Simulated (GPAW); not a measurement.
# TiAu (P-6m2) in GPAW: further runs

One crystal, TiAu, is run at these levels: PBEsol+D3(BJ)+ATM, PBEsol+D4; tasks: relaxation of cell and atoms.

All numbers are computed with GPAW 26.7.0; they aren't measurements. Logs are shortened: lines on timing, memory, paths and dates and some standing lists are left out, and cuts for length are marked. The log counts tension as positive stress, the text compression.

### Step 1. The structure

It takes space group P-6m2 (No. 187, hexagonal). Conventional cell: a = 2.986 Å, b = 2.986 Å, c = 4.554 Å, α = 90.00°, β = 90.00°, γ = 120.00°. Au (site symmetry -6m2) has 6 Ti at 2.86 Å and 6 Au at 2.99 Å as nearest neighbours. Ti (site symmetry -6m2) is surrounded by 6 Au at 2.86 Å and 6 Ti at 2.99 Å.

Measurements of this composition are mostly on another form, of space group No. 51.

### Step 2. Relaxation of cell and atoms, PBEsol+D3(BJ)+ATM

run.py reads:

```python
from ase import Atoms
from ase.calculators.mixing import SumCalculator
from ase.filters import FrechetCellFilter
from ase.io import write
from ase.optimize import BFGS
from dftd3.ase import DFTD3
from gpaw import GPAW, PW, setup_paths

setup_paths.insert(0, '.')

atoms = Atoms(['Au', 'Ti'],
              cell=[[2.9864759274, 0.0, 0.0],
                    [-1.4932379637, 2.5863640209, 0.0],
                    [0.0, 0.0, 4.554018]],
              scaled_positions=[[0.3333333333, 0.6666666667, 0.5],
                                [0.0, 0.0, 0.0]],
              pbc=True)

calc = GPAW(mode=PW(600),
            xc='PBEsol',
            kpts={'size': (9, 9, 5), 'gamma': True},
            occupations={'name': 'fermi-dirac', 'width': 0.05},
            nbands=24,
            convergence={'density': 1e-05, 'forces': 0.0001},
            maxiter=150,
            txt='gpaw.txt')
atoms.calc = SumCalculator([calc, DFTD3(damping='d3bj', params_tweaks=dict(method='pbesol', atm=True))])
opt = BFGS(FrechetCellFilter(atoms), trajectory='relax.traj', logfile='-')
done = opt.run(fmax=0.02, steps=60)
calc.write('gs.gpw')
write('result.traj', atoms)
print('Converged:', done)
print('Cell:', atoms.cell.cellpar().round(4))
print('Volume:', round(atoms.get_volume(), 4))
print(atoms.get_scaled_positions().round(5))
```

Potentials or basis: PAW data sets generated in the run's folder for this functional, pw.

On the command line:

```sh
$ gpaw-setup -f PBEsol Au Ti
$ OMP_NUM_THREADS=1 python run.py
```

gpaw.txt:

```text
__  _  _
 | _ |_)|_||  |
 |__||  | ||/\| - 26.7.0

Input parameters:
  mode=PW(ecut=600.0),
  convergence={'density': 1e-05, 'forces': 0.0001},
  kpts=MonkhorstPack(size=(9, 9, 5), gamma=True),
  maxiter=150,
  nbands=24,
  occupations=Occupations(name='fermi-dirac', width=0.05),
  xc=XC(name='PBEsol')

Diagonalizing LCAO Hamiltonian
Converting LCAO to pw mode

         Au

       Ti

Atoms  # Å, Bohr magnetons
|   | symbol |         x |        y |        z |    initial magnetic moments |
|---|--------|-----------|----------|----------|-----------------------------|
| 0 |     Au | -0.000000 | 1.724243 | 2.277009 | ( 0.0000,  0.0000,  0.0000) |
| 1 |     Ti |  0.000000 | 0.000000 | 0.000000 | ( 0.0000,  0.0000,  0.0000) |

Unit cell  # Å
| periodic |         x |        y |        z |  lengths |     angles |
|----------|-----------|----------|----------|----------|------------|
|      yes |  2.986476 | 0.000000 | 0.000000 | 2.986476 |  90.000000 |
|      yes | -1.493238 | 2.586364 | 0.000000 | 2.986476 |  90.000000 |
|      yes |  0.000000 | 0.000000 | 4.554018 | 4.554018 | 120.000000 |

Number of symmetries: 12
Symmetry operations  # r_c * U_cc + t_c -> r_c
|    | kind |            matrix            |
|----|------|------------------------------|
|  0 |  σ   |  1, 1, 0,  0,-1, 0,  0, 0, 1 |
|  1 |  C2  |  1, 1, 0,  0,-1, 0,  0, 0,-1 |
|  2 |  E   |  1, 0, 0,  0, 1, 0,  0, 0, 1 |
|  3 |  σ   |  1, 0, 0,  0, 1, 0,  0, 0,-1 |
|  4 |  C3  |  0, 1, 0, -1,-1, 0,  0, 0, 1 |
|  5 |  S3  |  0, 1, 0, -1,-1, 0,  0, 0,-1 |
|  6 |  σ   |  0,-1, 0, -1, 0, 0,  0, 0, 1 |
|  7 |  C2  |  0,-1, 0, -1, 0, 0,  0, 0,-1 |
|  8 |  σ   | -1, 0, 0,  1, 1, 0,  0, 0, 1 |
|  9 |  C2  | -1, 0, 0,  1, 1, 0,  0, 0,-1 |
| 10 |  C3  | -1,-1, 0,  1, 0, 0,  0, 0, 1 |
| 11 |  S3  | -1,-1, 0,  1, 0, 0,  0, 0,-1 |
[... 189 lines left out ...]
|         17 |        23.389 |     0.000 |
|         18 |        26.191 |     0.000 |
|        ... |               |           |
|         23 |        29.207 |     0.000 |

No gap
No difference between direct/indirect transitions

Stress tensor  # eV/Ang^3
|        x |        y |        z |
|----------|----------|----------|
| 0.039307 | 0.000000 | 0.000000 |
| 0.000000 | 0.039307 | 0.000000 |
| 0.000000 | 0.000000 | 0.041596 |

Forces  # eV/Ang
|        x |        y |       z |
|----------|----------|---------|
| -0.00000 | -0.00000 | 0.00000 |  # Au   0
|  0.00000 |  0.00000 | 0.00000 |  # Ti   1

Interpolating wave functions to new cell

         Au

       Ti

Atoms  # Å, Bohr magnetons
|   | symbol |         x |        y |         z |    initial magnetic moments |
|---|--------|-----------|----------|-----------|-----------------------------|
| 0 |     Au | -0.000000 | 1.710102 |  2.257778 | ( 0.0000,  0.0000,  0.0000) |
| 1 |     Ti | -0.000000 | 0.000000 | -0.000000 | ( 0.0000,  0.0000,  0.0000) |
[... 210 lines left out ...]
|         17 |        23.826 |     0.000 |
|         18 |        26.696 |     0.000 |
|        ... |               |           |
|         23 |        29.914 |     0.000 |

No gap
No difference between direct/indirect transitions

Stress tensor  # eV/Ang^3
|        x |        y |        z |
|----------|----------|----------|
| 0.021665 | 0.000000 | 0.000000 |
| 0.000000 | 0.021665 | 0.000000 |
| 0.000000 | 0.000000 | 0.017497 |

Forces  # eV/Ang
|        x |       y |       z |
|----------|---------|---------|
|  0.00000 | 0.00000 | 0.00000 |  # Au   0
| -0.00000 | 0.00000 | 0.00000 |  # Ti   1

Interpolating wave functions to new cell

        Au

       Ti

Atoms  # Å, Bohr magnetons
|   | symbol |         x |        y |         z |    initial magnetic moments |
|---|--------|-----------|----------|-----------|-----------------------------|
| 0 |     Au | -0.000000 | 1.676182 |  2.217064 | ( 0.0000,  0.0000,  0.0000) |
| 1 |     Ti | -0.000000 | 0.000000 | -0.000000 | ( 0.0000,  0.0000,  0.0000) |

Unit cell  # Å
| periodic |         x |         y |        z |  lengths |     angles |
|----------|-----------|-----------|----------|----------|------------|
|      yes |  2.903233 | -0.000000 | 0.000000 | 2.903233 |  90.000000 |
|      yes | -1.451617 |  2.514274 | 0.000000 | 2.903233 |  90.000000 |
|      yes | -0.000000 |  0.000000 | 4.434128 | 4.434128 | 120.000000 |

Number of symmetries: 12
Symmetry operations  # r_c * U_cc + t_c -> r_c
|    | kind |            matrix            |
|----|------|------------------------------|
|  0 |  σ   |  1, 1, 0,  0,-1, 0,  0, 0, 1 |
|  1 |  C2  |  1, 1, 0,  0,-1, 0,  0, 0,-1 |
|  2 |  E   |  1, 0, 0,  0, 1, 0,  0, 0, 1 |
|  3 |  σ   |  1, 0, 0,  0, 1, 0,  0, 0,-1 |
|  4 |  C3  |  0, 1, 0, -1,-1, 0,  0, 0, 1 |
|  5 |  S3  |  0, 1, 0, -1,-1, 0,  0, 0,-1 |
|  6 |  σ   |  0,-1, 0, -1, 0, 0,  0, 0, 1 |
|  7 |  C2  |  0,-1, 0, -1, 0, 0,  0, 0,-1 |
|  8 |  σ   | -1, 0, 0,  1, 1, 0,  0, 0, 1 |
|  9 |  C2  | -1, 0, 0,  1, 1, 0,  0, 0,-1 |
| 10 |  C3  | -1,-1, 0,  1, 0, 0,  0, 0, 1 |
| 11 |  S3  | -1,-1, 0,  1, 0, 0,  0, 0,-1 |
[... 195 lines left out ...]
Stress tensor  # eV/Ang^3
|         x |         y |         z |
|-----------|-----------|-----------|
| -0.028393 | -0.000000 |  0.000000 |
| -0.000000 | -0.028393 |  0.000000 |
|  0.000000 |  0.000000 | -0.050677 |

Forces  # eV/Ang
|        x |        y |       z |
|----------|----------|---------|
|  0.00000 | -0.00000 | 0.00000 |  # Au   0
| -0.00000 |  0.00000 | 0.00000 |  # Ti   1

Interpolating wave functions to new cell

        Au

       Ti

Atoms  # Å, Bohr magnetons
|   | symbol |         x |        y |         z |    initial magnetic moments |
|---|--------|-----------|----------|-----------|-----------------------------|
| 0 |     Au | -0.000000 | 1.677920 |  2.224326 | ( 0.0000,  0.0000,  0.0000) |
| 1 |     Ti | -0.000000 | 0.000000 | -0.000000 | ( 0.0000,  0.0000,  0.0000) |

Unit cell  # Å
| periodic |         x |         y |        z |  lengths |     angles |
|----------|-----------|-----------|----------|----------|------------|
|      yes |  2.906242 | -0.000000 | 0.000000 | 2.906242 |  90.000000 |
|      yes | -1.453121 |  2.516879 | 0.000000 | 2.906242 |  90.000000 |
|      yes | -0.000000 | -0.000000 | 4.448652 | 4.448652 | 120.000000 |

Number of symmetries: 12
Symmetry operations  # r_c * U_cc + t_c -> r_c
|    | kind |            matrix            |
|----|------|------------------------------|
|  0 |  σ   |  1, 1, 0,  0,-1, 0,  0, 0, 1 |
|  1 |  C2  |  1, 1, 0,  0,-1, 0,  0, 0,-1 |
|  2 |  E   |  1, 0, 0,  0, 1, 0,  0, 0, 1 |
|  3 |  σ   |  1, 0, 0,  0, 1, 0,  0, 0,-1 |
|  4 |  C3  |  0, 1, 0, -1,-1, 0,  0, 0, 1 |
|  5 |  S3  |  0, 1, 0, -1,-1, 0,  0, 0,-1 |
|  6 |  σ   |  0,-1, 0, -1, 0, 0,  0, 0, 1 |
|  7 |  C2  |  0,-1, 0, -1, 0, 0,  0, 0,-1 |
|  8 |  σ   | -1, 0, 0,  1, 1, 0,  0, 0, 1 |
|  9 |  C2  | -1, 0, 0,  1, 1, 0,  0, 0,-1 |
| 10 |  C3  | -1,-1, 0,  1, 0, 0,  0, 0, 1 |
| 11 |  S3  | -1,-1, 0,  1, 0, 0,  0, 0,-1 |
[... 194 lines left out ...]
Stress tensor  # eV/Ang^3
|         x |         y |         z |
|-----------|-----------|-----------|
| -0.022960 | -0.000000 |  0.000000 |
| -0.000000 | -0.022960 |  0.000000 |
|  0.000000 |  0.000000 | -0.042524 |

Forces  # eV/Ang
|       x |        y |       z |
|---------|----------|---------|
| 0.00000 |  0.00000 | 0.00000 |  # Au   0
| 0.00000 | -0.00000 | 0.00000 |  # Ti   1

Interpolating wave functions to new cell

        Au

       Ti

Atoms  # Å, Bohr magnetons
|   | symbol |         x |        y |         z |    initial magnetic moments |
|---|--------|-----------|----------|-----------|-----------------------------|
| 0 |     Au | -0.000000 | 1.676142 |  2.235987 | ( 0.0000,  0.0000,  0.0000) |
| 1 |     Ti | -0.000000 | 0.000000 | -0.000000 | ( 0.0000,  0.0000,  0.0000) |
[... 217 lines left out ...]
Stress tensor  # eV/Ang^3
|         x |         y |         z |
|-----------|-----------|-----------|
| -0.019349 | -0.000000 |  0.000000 |
| -0.000000 | -0.019349 |  0.000000 |
|  0.000000 |  0.000000 | -0.035585 |

Forces  # eV/Ang
|        x |       y |       z |
|----------|---------|---------|
|  0.00000 | 0.00000 | 0.00000 |  # Au   0
| -0.00000 | 0.00000 | 0.00000 |  # Ti   1

Interpolating wave functions to new cell

        Au

       Ti

Atoms  # Å, Bohr magnetons
|   | symbol |         x |        y |         z |    initial magnetic moments |
|---|--------|-----------|----------|-----------|-----------------------------|
| 0 |     Au | -0.000000 | 1.664560 |  2.270472 | ( 0.0000,  0.0000,  0.0000) |
| 1 |     Ti | -0.000000 | 0.000000 | -0.000000 | ( 0.0000,  0.0000,  0.0000) |
[... 219 lines left out ...]
Stress tensor  # eV/Ang^3
|         x |         y |         z |
|-----------|-----------|-----------|
| -0.016315 | -0.000000 |  0.000000 |
| -0.000000 | -0.016315 |  0.000000 |
|  0.000000 |  0.000000 | -0.022771 |

Forces  # eV/Ang
|        x |        y |       z |
|----------|----------|---------|
| -0.00000 |  0.00000 | 0.00000 |  # Au   0
|  0.00000 | -0.00000 | 0.00000 |  # Ti   1

Interpolating wave functions to new cell

        Au

       Ti

Atoms  # Å, Bohr magnetons
|   | symbol |         x |        y |         z |    initial magnetic moments |
|---|--------|-----------|----------|-----------|-----------------------------|
| 0 |     Au | -0.000000 | 1.651397 |  2.293825 | ( 0.0000,  0.0000,  0.0000) |
| 1 |     Ti | -0.000000 | 0.000000 | -0.000000 | ( 0.0000,  0.0000,  0.0000) |
[... 219 lines left out ...]
Stress tensor  # eV/Ang^3
|         x |         y |         z |
|-----------|-----------|-----------|
| -0.020903 | -0.000000 |  0.000000 |
| -0.000000 | -0.020903 |  0.000000 |
|  0.000000 |  0.000000 | -0.020337 |

Forces  # eV/Ang
|        x |        y |       z |
|----------|----------|---------|
|  0.00000 | -0.00000 | 0.00000 |  # Au   0
| -0.00000 |  0.00000 | 0.00000 |  # Ti   1

Interpolating wave functions to new cell

        Au

       Ti

Atoms  # Å, Bohr magnetons
|   | symbol |         x |        y |         z |    initial magnetic moments |
|---|--------|-----------|----------|-----------|-----------------------------|
| 0 |     Au | -0.000000 | 1.643930 |  2.298150 | ( 0.0000,  0.0000,  0.0000) |
| 1 |     Ti | -0.000000 | 0.000000 | -0.000000 | ( 0.0000,  0.0000,  0.0000) |
[... 218 lines left out ...]
Stress tensor  # eV/Ang^3
|         x |         y |         z |
|-----------|-----------|-----------|
| -0.028161 | -0.000000 |  0.000000 |
| -0.000000 | -0.028161 |  0.000000 |
|  0.000000 |  0.000000 | -0.025400 |

Forces  # eV/Ang
|       x |        y |       z |
|---------|----------|---------|
| 0.00000 | -0.00000 | 0.00000 |  # Au   0
| 0.00000 |  0.00000 | 0.00000 |  # Ti   1

Interpolating wave functions to new cell

        Au

       Ti

Atoms  # Å, Bohr magnetons
|   | symbol |         x |        y |         z |    initial magnetic moments |
|---|--------|-----------|----------|-----------|-----------------------------|
| 0 |     Au | -0.000000 | 1.644629 |  2.291521 | ( 0.0000,  0.0000,  0.0000) |
| 1 |     Ti | -0.000000 | 0.000000 | -0.000000 | ( 0.0000,  0.0000,  0.0000) |
[... 217 lines left out ...]
Stress tensor  # eV/Ang^3
|         x |         y |         z |
|-----------|-----------|-----------|
| -0.029997 | -0.000000 |  0.000000 |
| -0.000000 | -0.029997 |  0.000000 |
|  0.000000 |  0.000000 | -0.029920 |

Forces  # eV/Ang
|        x |       y |       z |
|----------|---------|---------|
|  0.00000 | 0.00000 | 0.00000 |  # Au   0
| -0.00000 | 0.00000 | 0.00000 |  # Ti   1

# Writing to gs.gpw (mode='')
```

Wall time 2.5 min (1 thread of Arm Neoverse V2, shared host); peak memory 0.28 GiB.

What came out:

```yaml
Free_energy: -12.4813 eV
Relaxed_volume: 16.10 Å³/atom
Relaxed_cell: a = 2.849 Å, b = 2.849 Å, c = 4.583 Å, α = 90.00°, β = 90.00°, γ = 120.00°
Space_group_after_relaxing_to_0.05_Å: P-6m2 (No. 187)
Energy_gained_by_relaxing: 49.9 meV/atom
Ionic_steps: 9
Pressure_after_relaxing: 0.0 GPa
Band_gap_on_the_k_mesh: none (metal or under the smearing width)
Dispersion_energy_per_atom: -0.566 eV
```

The path:
| step | energy change (eV) | largest force (eV/Å) | pressure (GPa) | volume (Å³) |
| --- | --- | --- | --- | --- |
| 1 | 0.0000 | 0.0000 | -10.61 | 35.18 |
| 2 | -0.0469 | 0.0000 | -7.60 | 34.31 |
| 3 | -0.0844 | 0.0000 | 0.98 | 32.37 |
| 4 | -0.0866 | 0.0000 | 0.00 | 32.54 |
| 5 | -0.0892 | 0.0000 | -0.73 | 32.64 |
| 6 | -0.0950 | 0.0000 | -1.73 | 32.69 |
| 7 | -0.0988 | 0.0000 | -1.42 | 32.50 |
| 8 | -0.1000 | 0.0000 | -0.42 | 32.27 |
| 9 | -0.0998 | 0.0000 | 0.00 | 32.21 |

Final structure:
```
CELL_PARAMETERS angstrom
2.84858 0.00000 0.00000
-1.42429 2.46694 0.00000
0.00000 0.00000 4.58304
ATOMIC_POSITIONS crystal
Au 0.33333 0.66667 0.50000
Ti 0.00000 0.00000 0.00000
```

Caveat: with these Cu and Au data sets, volumes or pressures lay over 1.5 % or 2 GPa off other programs in two to four cells of ten; the real-space grid changes only in steps as the cell moves; pairwise dispersion overbinds metals, which lowers pressure and volume.

### Step 3. Relaxation of cell and atoms, PBEsol+D4

run.py: that of step 2 with these lines changed.

```diff
@@ -5,3 +5,3 @@
 from ase.optimize import BFGS
-from dftd3.ase import DFTD3
+from dftd4.ase import DFTD4
 from gpaw import GPAW, PW, setup_paths
@@ -26,3 +26,3 @@
             txt='gpaw.txt')
-atoms.calc = SumCalculator([calc, DFTD3(damping='d3bj', params_tweaks=dict(method='pbesol', atm=True))])
+atoms.calc = SumCalculator([calc, DFTD4(method='pbesol')])
 opt = BFGS(FrechetCellFilter(atoms), trajectory='relax.traj', logfile='-')
```

Potentials or basis: PAW data sets generated in the run's folder for this functional, pw.

On the command line:

```sh
$ gpaw-setup -f PBEsol Au Ti
$ OMP_NUM_THREADS=1 python run.py
```

It took 3.5 min on 1 thread of Arm Neoverse V2, shared host; peak memory 0.28 GiB.

Results (log left out):

```
Free energy                            : -11.8703 eV
Relaxed volume                         : 16.37 Å³/atom
Relaxed cell                           : a = 2.874 Å, b = 2.874 Å, c = 4.578 Å, α = 90.00°, β = 90.00°, γ = 120.00°
Space group after relaxing (to 0.05 Å) : P-6m2 (No. 187)
Energy gained by relaxing              : 30.6 meV/atom
Ionic steps                            : 9
Pressure after relaxing                : 0.0 GPa
Band gap on the k mesh                 : none (metal or under the smearing width)
Dispersion energy per atom             : -0.254 eV
```

Step by step:
```csv
step,energy change (eV),largest force (eV/Å),pressure (GPa),volume (Å³)
1,0.0000,0.0000,-8.50,35.18
2,-0.0297,0.0000,-6.06,34.48
3,-0.0533,0.0000,0.60,32.91
4,-0.0544,0.0000,-0.01,33.02
5,-0.0560,0.0000,-0.57,33.11
6,-0.0589,0.0000,-1.25,33.14
7,-0.0606,0.0000,-1.09,33.01
8,-0.0613,0.0000,-0.38,32.81
9,-0.0612,0.0000,-0.04,32.74
```

Final structure:
```
Au Ti
1.0
     2.87351    0.00000    0.00000
    -1.43676    2.48854    0.00000
     0.00000    0.00000    4.57848
Au Ti
1 1
Direct
  0.33333 0.66667 0.50000
  0.00000 0.00000 0.00000
```

Levels at points of the mesh, in eV from the Fermi level:
| k point | band 9 | band 10 | band 11 | band 12 | band 13 | band 14 | band 15 | band 16 |
| --- | --- | --- | --- | --- | --- | --- | --- | --- |
| (0.00, 0.00, 0.00) | -3.76 | -3.76 | -1.18 | -0.32 | 0.96 | 0.96 | 2.59 | 2.59 |

Caveat: with these Cu and Au data sets, volumes or pressures lay over 1.5 % or 2 GPa off other programs in two to four cells of ten; the real-space grid changes only in steps as the cell moves; pairwise dispersion overbinds metals, which lowers pressure and volume.
